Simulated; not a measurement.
**Calculated with an electronic-structure code: TePd, single run**

The input file (plane waves):

```yaml
crystal:
  lattice:
    - [2.104617, 3.6453, 0.0]
    - [-2.104617, 3.6453, 0.0]
    - [0.0, 0.0, 5.749948]
  atoms:
    - { symbol: Pd, position: [0.0, 0.0, 0.0] }
    - { symbol: Pd, position: [0.0, 0.0, 0.5] }
    - { symbol: Te, position: [0.3333, 0.3334, 0.25] }
    - { symbol: Te, position: [0.6666, 0.6667, 0.75] }
  symmetry: { tolerance: 0.0003 }
kpoints:
  mp_grid: { grid: [5, 5, 3], shift: [0, 0, 0] }
magnetization:
  spin_polarized: false
scf:
  occupations: { method: tetrahedron_uncorrected }
hamiltonian:
  pseudopotentials: { kind: paw }
  xc: pbe
basis:
  ecutwfc: 420
output:
  forces: true
  stress: true
  eigenvalues: true
```

Launch command:

```bash
dft run input.yaml --threads 1 --pin off --max-ram 2560MiB --backend cpu --events-out ev --progress --plain --runs-dir out
```

Origin of the cell: a database entry, scaled a little.

Output (shortened):

```
Warning: the atoms were moved onto the symmetric positions of the space group found under crystal.symmetry.tolerance 3.0e-4 (fractional; no operation is sought that the atoms, as they stand i […]
band count auto-derived: 42 (N_el = 68.0; filled up to band 34; 41 by the electrons, moments and atoms)
Pseudopotentials: kind: paw
Pseudopotential: Pd, paw, valence charge 18, recommended cutoff 420 eV (normal), Pd.paw
Pseudopotential: Te, paw, valence charge 16, recommended cutoff 420 eV (normal), Te.paw
Functional definition: PBE
  exchange = pbe_x(kappa = kappa, mu = beta*pi^2/3)
  correlation = pbe_c(beta = beta)
Crystal: 4 atoms, lattice volume = 88.227 Å³
Basis set: ecut = 420 eV, 1693 PW (Γ), exchange–correlation on 60×60×80 points (8 copies of the dense FFT grid, shifted against one another)
Bands: 42, of which v1, the nominal top of the filled ones, is band 34 counted from 1 (33 counted from 0)
Symmetry: 24 space group operations
[… 6 lines left out …]
Initial density: superposition of atomic densities (neutral atoms: chi_scale 0, normalization atom), corrected by the library's trained network
Functional: x = pbe(κ = 0.804, μ = 0.219515), c = pbe(β = 0.066725)
SCF iter   1: F=—  HF=-27906.970860 eV  Δρ=3.48e-3  dr2=9.22e-3
SCF iter   2: F=—  HF=-27906.970028 eV  Δρ=1.85e-3  dr2=2.39e-3  defer=22
SCF iter   3: F=—  HF=-27906.969738 eV  Δρ=7.44e-4  dr2=5.99e-4  defer=22
SCF iter   4: F=—  HF=-27906.969640 eV  Δρ=1.99e-4  dr2=4.10e-5  defer=22
SCF iter   5: F=—  HF=-27906.969644 eV  Δρ=6.27e-5  dr2=4.62e-6  defer=22
SCF iter   6: F=—  HF=-27906.969647 eV  Δρ=1.82e-5  dr2=4.04e-7  defer=22
SCF iter   7: F=-27906.969647 eV  HF=-27906.969647 eV  Δρ=6.02e-6  dr2=5.02e-8
SCF 1 converged in 7 iterations: F = -27906.969647 eV  dr2 = 5.02e-8
SCF converged after 7 iterations
Free energy (F): -27906.969647 eV
Harris-Foulkes:  -27906.969647 eV  (|F-HF|=1.73e-8)
Internal energy: -27906.961891 eV  (E = F + TS)
E sigma→0 (E₀):  -27906.969647 eV
Entropy (-TS):   -0.007756 eV (-1.939 meV/atom)
Fermi energy:    14.252230 eV
--- Per-component energies (eV) ---
  E_band       = -867.235539
  E_kinetic    = 1390.620996
  E_local      = -6706.760311  (includes V_loc(G=0)·N_el)
  E_nonlocal   = -184.605048
  E_hartree    = 3343.575977
  E_xc         = -586.209860
  E_vxc        = -631.989476  (∫ρ·V_xc dr)
  E_paw        = -16827.166391  (= ΣΔE_a)
  E_vpaw       = -1421.667389  (= ΣTr[D̂ρ^β])
  E_aug_tail   = 0.000048  (compensation charges beyond the density's cutoff)
  E_ewald      = -8336.417303
  E_smearing   = -0.007756  (= −TS)
  Σ components = -27906.969647   (vs F -27906.969647, Δ=0.00e0)
--- Forces (eV/Å), atoms counted from 1 ---
  atom   1  Pd     0.000000     0.000000     0.000000
  atom   2  Pd     0.000000    -0.000000     0.000000
  atom   3  Te     0.000000    -0.000000     0.000000
  atom   4  Te    -0.000000     0.000000     0.000000
  max |Σ_I F_I| component: 2.89e-19 eV/Å
--- Stress (GPa, compression-positive) ---
        0.483299       0.000000       0.000000
        0.000000       0.483299      -0.000000
        0.000000      -0.000000      -0.222065
  P = ⅓ Tr σ = 0.2482 GPa (2.482 kbar)
```

Caveats: no spin-orbit coupling, though heavy elements are present; the k mesh is coarse if the cell is a metal.

It ran for 1.6 s on 1 thread of Intel(R) Xeon(R) Platinum 8375C CPU @ 2.90GHz (Ice Lake), on a shared host, peak memory 0.4 GiB, from the program's own first density.
